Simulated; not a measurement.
Structure: SnSe2O6 (P2_1/c) from a database structure, at its r2SCAN minimum. Space group P2_1/c (No. 14), monoclinic; a = 4.808 Å, b = 8.586 Å, c = 7.030 Å, β = 111.3° in the conventional setting, 15.02 Å³ an atom. Sn has 6 O at 2.05–2.06 Å; Se has 3 O at 1.70–1.72 Å; O has 1 Se at 1.70 Å and 1 Sn at 2.06 Å; O has 1 Se at 1.71 Å and 1 Sn at 2.05 Å; O has 1 Se at 1.72 Å and 1 Sn at 2.05 Å.

```cif
data_structure
_symmetry_space_group_name_H-M 'P2_1/c'
_symmetry_Int_Tables_number 14
_cell_length_a 4.8080
_cell_length_b 8.5865
_cell_length_c 7.0297
_cell_angle_alpha 90.000
_cell_angle_beta 111.286
_cell_angle_gamma 90.000
_cell_volume 270.41
loop_
_atom_site_label
_atom_site_type_symbol
_atom_site_symmetry_multiplicity
_atom_site_Wyckoff_symbol
_atom_site_fract_x
_atom_site_fract_y
_atom_site_fract_z
_atom_site_occupancy
Sn1 Sn 2 b 0.50000 0.50000 0.50000 1
Se1 Se 4 e 0.13778 0.15038 0.31238 1
O1 O 4 e 0.41647 0.06353 0.25719 1
O2 O 4 e 0.77770 0.65725 0.69761 1
O3 O 4 e 0.15078 0.84606 0.91977 1
```

The questions ask for values computed with a plane-wave code on this geometry. Non-magnetic throughout; all numbers are computed.

Given (6×4×4 mesh): r2SCAN gives an indirect gap of 4.00 eV, from k = (0.042, 0, -1/6) to k = (0.323, 0, 0.318); the least direct gap is 4.32 eV at k = (1/6, 0, -1/4).

(1) Estimate the gap with HSE06 on 4×2×2.

(2) What does PBE0 give for the gap (4×2×2 mesh)?

(3) What do these levels agree on?

## Answers

(1) HSE06 gives an indirect gap of 4.95 eV, from k = (0.042, 0, -1/6) to k = (0.323, 0, 0.318); the least direct gap is 5.28 eV at k = (1/6, 0, -1/4). The gap differs by +0.95 eV from r2SCAN's.

(2) With PBE0 the valence top lies at k = (0.042, 0, -1/6) and the conduction bottom at k = (0.323, 0, 0.318), 5.70 eV higher; the smallest vertical gap, at k = (1/6, 0, -1/4), is 6.03 eV. The gap differs by +1.70 eV from r2SCAN's.

(3) All these functionals give a gap of the same kind, indirect.

Where an edge lies off the special points, it is a point of the mesh or the k point where a search put PBE's edge or least direct gap, reused for the other functionals, whose own edges may lie a little apart.

Coordinates of k points refer to the reciprocal vectors of the primitive cell of the runs.

The meshes of the hybrids are coarse, so their gaps aren't converged to the digits shown.

PBE's own run along the path (3.47 eV) came before the search for the edges and missed one, so it isn't listed.

Timing: 7 timed runs behind this (inputs of 18 atoms) needed 6.4 to 72 s of wall time each (median 37 s), on one NVIDIA H100 GPU, with 4 threads of AMD EPYC 7R13 (Zen 3). Among them: r2SCAN single point, 6.4 s; PBE band structure, 11 s; r2SCAN relaxation, 37 s; HSE06 single point, 56 s; PBE relaxation, 60 s; PBE0 single point, 72 s. The times give a sense of scale, and aren't a controlled comparison. The hosts were shared with other jobs. The program was a development build.
